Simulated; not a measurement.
# BaSrO2: a two-dimensional strain map

This session takes BaSrO2 and sets out to strain the cell in the xy plane and along z independently.

Computed with an electronic-structure code (DFT LDA, scalar-relativistic, plane waves, PAW, unless a step's input says otherwise).

1 further run of the same task is left out (it didn't finish).

## 1. The system as given

The structure is trigonal, space group R-3m (No. 166). The conventional cell has a = 3.821 Å, b = 3.821 Å, c = 18.771 Å, α = 90.00°, β = 90.00°, γ = 120.00°. Around Ba (site symmetry -3m) lie 6 O at 2.77 Å. Around Sr (site symmetry -3m) lie 6 O at 2.65 Å. O (site symmetry 3m) has 3 Sr at 2.65 Å and 3 Ba at 2.77 Å as nearest neighbours.

Coordinates:

```
CELL_PARAMETERS angstrom
1.91058 1.10307 6.25699
-1.91058 1.10307 6.25699
0.00000 -2.20615 6.25699
ATOMIC_POSITIONS crystal
Ba 0.00000 0.00000 0.00000
Sr 0.50000 0.50000 0.50000
O 0.75550 0.75550 0.75550
O 0.24450 0.24450 0.24450
```

It goes back to an entry of the Materials Project, which need not be the stable form.

The cell is taken as given, not relaxed at this level.

## 2. Zero of energy

Reference values: F = -10340.1855 eV; pressure -6.93 GPa; largest force 0.141 eV/Å; gap on the mesh 2.55 eV. It was computed beforehand with the settings of the runs below.

## 3. The scan: a two-dimensional strain map

The cell is strained by p along both x and y and by q along z, with fractional coordinates fixed.

## 4. At p = -0.030, q = -0.030

Input file input.yaml:

```yaml
crystal:
  lattice:
    - [1.8532638306, 1.0699823715, 6.0692782391]
    - [-1.8532638306, 1.0699823715, 6.0692782391]
    - [0.0, -2.139964743, 6.0692782391]
  atoms:
    - { symbol: Ba, position: [0.0, 0.0, 0.0] }
    - { symbol: Sr, position: [0.5, 0.5, 0.5] }
    - { symbol: O, position: [0.755501, 0.755501, 0.755501] }
    - { symbol: O, position: [0.244499, 0.244499, 0.244499] }
basis:
  ecutwfc: 420
kpoints:
  mp_grid: { grid: [6, 6, 6] }
hamiltonian:
  xc: lda
scf:
  occupations: { method: gaussian, width: 0.05 }
output:
  forces: true
  stress: true
  eigenvalues: true
```

Launch:

```console
dft run input.yaml --threads 1 --pin off --max-ram 1228MiB --backend cpu --events-out ev --progress --plain --runs-dir out
```

What it wrote, shortened:

```text
Warning: RAYON_NUM_THREADS=1 ignored (pool sized by the plan → 1); use --threads N
[...]
Pseudopotentials: kind: paw
Pseudopotential: Ba, paw, valence charge 10, recommended cutoff 420 eV (normal), Ba.paw
Pseudopotential: Sr, paw, valence charge 10, recommended cutoff 420 eV (normal), Sr.paw
Pseudopotential: O, paw, valence charge 6, recommended cutoff 420 eV (normal), O.paw
Functional definition: SPW92
[...]
Crystal: 4 atoms, lattice volume = 72.211 Å³
Basis set: ecut = 420 eV, 1431 PW (Γ), FFT grids on a1−a3, a2−a3, a3
Bands: 20, of which v1, the nominal top of the filled ones, is band 16 counted from 1 (15 counted from 0)
Symmetry: 12 space group operations
[...]
E sigma→0 (E₀):  -10340.346325 eV
Fermi energy:    9.672924 eV
[...]
--- Forces (eV/Å), atoms counted from 1 ---
  atom   1  Ba    -0.00000000     0.00000000     0.00000000
  atom   2  Sr     0.00000000     0.00000000     0.00000000
  atom   3  O     -0.00000000    -0.00000000    -0.03861463
  atom   4  O      0.00000000     0.00000000     0.03861463
[...]
--- Stress (GPa, compression-positive) ---
       -0.051614       0.000000       0.000000
        0.000000      -0.051614      -0.000000
        0.000000       0.000000       0.378974
  P = ⅓ Tr σ = 0.0919 GPa (0.919 kbar)
--- Band table (eV; the first three rows and the last of 32) ---
  k-point 0: bands = ["-23.5863", "-16.7635", "-7.6238", "-6.2111", "-5.3921", "-5.3921", "-4.6980", "-1.1808", "-1.1108", "-1.1108", "6.3633", "7.1162", "7.1162", "8.2842", "8.2842", "8.3209", "12.4625", "13.4860", "13.9723", "13.9723"]
[...]
```

Run time: 3.1 s. Hardware: 1 thread of Intel Xeon Platinum 8375C at 2.90GHz (Ice Lake), shared host; peak memory 0.38 GiB.

## 5. Point p = -0.030, q = 0.000

Edit input.yaml of step 4 so:

```diff
@@ -2,5 +2,5 @@
   lattice:
-    - [1.8532638306, 1.0699823715, 6.0692782391]
-    - [-1.8532638306, 1.0699823715, 6.0692782391]
-    - [0.0, -2.139964743, 6.0692782391]
+    - [1.8532638306, 1.0699823715, 6.2569878754]
+    - [-1.8532638306, 1.0699823715, 6.2569878754]
+    - [0.0, -2.139964743, 6.2569878754]
   atoms:
```

Launch:

```console
dft run input.yaml --threads 1 --pin off --max-ram 1228MiB --backend cpu --events-out ev --progress --plain --runs-dir out
```

What it wrote, shortened:

```text
[...]
SCF converged after 7 iterations
Free energy (F): -10340.318179 eV
[...]
E sigma→0 (E₀):  -10340.318179 eV
Fermi energy:    9.280166 eV
[...]
--- Forces (eV/Å), atoms counted from 1 ---
  atom   1  Ba     0.00000000     0.00000000     0.00000000
  atom   2  Sr     0.00000000     0.00000000    -0.00000000
  atom   3  O     -0.00000000     0.00000000    -0.07971332
  atom   4  O     -0.00000000    -0.00000000     0.07971332
[...]
--- Stress (GPa, compression-positive) ---
       -1.849250       0.000000       0.000000
        0.000000      -1.849250       0.000000
        0.000000       0.000000      -4.394813
  P = ⅓ Tr σ = -2.6978 GPa (-26.978 kbar)
--- Band table (eV; the first three rows and the last of 32) ---
  k-point 0: bands = ["-24.0304", "-17.2536", "-7.8987", "-6.5416", "-5.8332", "-5.8332", "-5.1360", "-1.6748", "-1.5992", "-1.5992", "6.0774", "6.9178", "6.9178", "7.9497", "7.9585", "7.9585", "11.8688", "12.8770", "13.6439", "13.6439"]
[...]
```

Run time: 3.1 s. Hardware: 1 thread of Intel Xeon Platinum 8375C at 2.90GHz (Ice Lake), shared host; peak memory 0.38 GiB.

## 6. Changed: occupations.method tetrahedron, width left out

Edit input.yaml of step 5 so:

```diff
@@ -17,6 +17,6 @@
 scf:
-  occupations: { method: gaussian, width: 0.05 }
+  occupations: { method: tetrahedron }
 output:
   forces: true
+  eigenvalues: true
   stress: true
-  eigenvalues: true
```

Launch:

```console
dft run input.yaml --threads 1 --pin off --max-ram 1228MiB --backend cpu --events-out ev --progress --plain --runs-dir out
```

What it wrote, shortened:

```text
Warning: output.forces, output.stress, relax.cell or npt_langevin: where a Kohn–Sham band that disperses or a degenerate level is filled in part under the method tetrahedron, the forces or the stress that this run publishes need not agree with its energy (scf.occupations.method in the [...]
Warning: RAYON_NUM_THREADS=1 ignored (pool sized by the plan → 1); use --threads N
[...]
[... 3 set-up lines as earlier in the session ...]
[...]
  atom   2  Sr    -0.00000000    -0.00000000     0.00000000
  atom   3  O      0.00000000     0.00000000    -0.07960566
  atom   4  O      0.00000000    -0.00000000     0.07960566
[...]
--- Stress (GPa, compression-positive) ---
       -1.849579       0.000000       0.000000
        0.000000      -1.849579       0.000000
        0.000000       0.000000      -4.395108
  P = ⅓ Tr σ = -2.6981 GPa (-26.981 kbar)
--- Band table (eV; the first three rows and the last of 32) ---
  k-point 0: bands = ["-24.0304", "-17.2532", "-7.8988", "-6.5417", "-5.8333", "-5.8333", "-5.1361", "-1.6746", "-1.5989", "-1.5989", "6.0774", "6.9177", "6.9177", "7.9497", "7.9584", "7.9584", "11.8688", "12.8771", "13.6440", "13.6440"]
[...]
```

Run time: 2.9 s. Hardware: 1 thread of Intel Xeon Platinum 8375C at 2.90GHz (Ice Lake), shared host; peak memory 0.38 GiB.

| run | ending | energy change | pressure (GPa) | gap (eV) | force (eV/Å) | cycles | time |
| --- | --- | --- | --- | --- | --- | --- | --- |
| step 5 | converged | 0 | -2.7 | 2.45 | 0.08 | 7 | 3.1 s |
| variant | converged | 0.0 meV/atom (σ→0) | -2.7 | 2.45 | 0.08 | 7 | 2.9 s |

Changing the smearing leaves the energy as it was (0.0 meV/atom).

## 7. Point p = -0.030, q = 0.030

Edit input.yaml of step 5 so:

```diff
@@ -2,5 +2,5 @@
   lattice:
-    - [1.8532638306, 1.0699823715, 6.2569878754]
-    - [-1.8532638306, 1.0699823715, 6.2569878754]
-    - [0.0, -2.139964743, 6.2569878754]
+    - [1.8532638306, 1.0699823715, 6.4446975117]
+    - [-1.8532638306, 1.0699823715, 6.4446975117]
+    - [0.0, -2.139964743, 6.4446975117]
   atoms:
```

Launch:

```console
dft run input.yaml --threads 1 --pin off --max-ram 1228MiB --backend cpu --events-out ev --progress --plain --runs-dir out
```

What it wrote, shortened:

```text
[...]
SCF converged after 6 iterations
Free energy (F): -10340.224522 eV
[...]
E sigma→0 (E₀):  -10340.224522 eV
Fermi energy:    8.938522 eV
[...]
--- Forces (eV/Å), atoms counted from 1 ---
  atom   1  Ba     0.00000000     0.00000000     0.00000000
  atom   2  Sr     0.00000000     0.00000000     0.00000000
  atom   3  O      0.00000000     0.00000000    -0.11601442
  atom   4  O      0.00000000    -0.00000000     0.11601442
[...]
--- Stress (GPa, compression-positive) ---
       -3.169746       0.000000       0.000000
        0.000000      -3.169746       0.000000
        0.000000       0.000000      -9.000063
  P = ⅓ Tr σ = -5.1132 GPa (-51.132 kbar)
--- Band table (eV; the first three rows and the last of 32) ---
  k-point 0: bands = ["-24.4641", "-17.7318", "-8.1553", "-6.8443", "-6.2650", "-6.2650", "-5.5565", "-2.1537", "-2.0771", "-2.0771", "5.8036", "6.7368", "6.7368", "7.6036", "7.6656", "7.6656", "11.2861", "12.3361", "13.2957", "13.2957"]
[...]
```

Run time: 3.4 s. Hardware: 1 thread of Intel Xeon Platinum 8375C at 2.90GHz (Ice Lake), shared host; peak memory 0.38 GiB.

## 8. p = 0.000, q = -0.030

Edit input.yaml of step 7 so:

```diff
@@ -2,5 +2,5 @@
   lattice:
-    - [1.8532638306, 1.0699823715, 6.4446975117]
-    - [-1.8532638306, 1.0699823715, 6.4446975117]
-    - [0.0, -2.139964743, 6.4446975117]
+    - [1.9105812687, 1.1030746098, 6.0692782391]
+    - [-1.9105812687, 1.1030746098, 6.0692782391]
+    - [0.0, -2.2061492196, 6.0692782391]
   atoms:
```

Launch:

```console
dft run input.yaml --threads 1 --pin off --max-ram 1228MiB --backend cpu --events-out ev --progress --plain --runs-dir out
```

What it wrote, shortened:

```text
[...]
SCF converged after 6 iterations
Free energy (F): -10340.258652 eV
[...]
E sigma→0 (E₀):  -10340.258652 eV
Fermi energy:    8.973263 eV
[...]
--- Forces (eV/Å), atoms counted from 1 ---
  atom   1  Ba    -0.00000000     0.00000000     0.00000000
  atom   2  Sr     0.00000000     0.00000000    -0.00000000
  atom   3  O      0.00000000     0.00000000    -0.11107380
  atom   4  O     -0.00000000     0.00000000     0.11107380
[...]
--- Stress (GPa, compression-positive) ---
       -5.868567       0.000000       0.000000
        0.000000      -5.868567       0.000000
        0.000000       0.000000      -3.029314
  P = ⅓ Tr σ = -4.9221 GPa (-49.221 kbar)
--- Band table (eV; the first three rows and the last of 32) ---
  k-point 0: bands = ["-24.5575", "-17.5655", "-8.1454", "-6.8585", "-6.4016", "-6.4016", "-5.6940", "-2.1433", "-2.0941", "-2.0941", "5.7524", "6.4631", "6.4631", "7.5872", "7.5872", "7.6623", "11.3370", "12.8277", "13.0325", "13.0325"]
[...]
```

It took 2.9 s on 1 thread of Intel Xeon Platinum 8375C at 2.90GHz (Ice Lake), shared host; peak memory 0.39 GiB.

## 9. Point p = 0.000, q = 0.030

Edit input.yaml of step 8 so:

```diff
@@ -2,5 +2,5 @@
   lattice:
-    - [1.9105812687, 1.1030746098, 6.0692782391]
-    - [-1.9105812687, 1.1030746098, 6.0692782391]
-    - [0.0, -2.2061492196, 6.0692782391]
+    - [1.9105812687, 1.1030746098, 6.4446975117]
+    - [-1.9105812687, 1.1030746098, 6.4446975117]
+    - [0.0, -2.2061492196, 6.4446975117]
   atoms:
```

Launch:

```console
dft run input.yaml --threads 1 --pin off --max-ram 1228MiB --backend cpu --events-out ev --progress --plain --runs-dir out
```

What it wrote, shortened:

```text
Warning: RAYON_NUM_THREADS=1 ignored (pool sized by the plan → 1); use --threads N
[...]
[... 5 set-up lines as earlier in the session ...]
[...]
Crystal: 4 atoms, lattice volume = 81.494 Å³
[...]
--- Stress (GPa, compression-positive) ---
       -7.753096       0.000000       0.000000
        0.000000      -7.753096       0.000000
        0.000000       0.000000     -10.495968
  P = ⅓ Tr σ = -8.6674 GPa (-86.674 kbar)
--- Band table (eV; the first three rows and the last of 32) ---
  k-point 0: bands = ["-25.3816", "-18.4807", "-8.6765", "-7.4500", "-7.2216", "-7.2216", "-6.4798", "-3.0497", "-3.0051", "-3.0051", "5.2210", "6.0935", "6.0935", "6.9718", "6.9927", "6.9927", "10.2949", "11.6713", "12.4384", "12.4384"]
[...]
```

Run time: 3 s. Hardware: 1 thread of Intel Xeon Platinum 8375C at 2.90GHz (Ice Lake), shared host; peak memory 0.39 GiB.

[end of part 1 of 3]
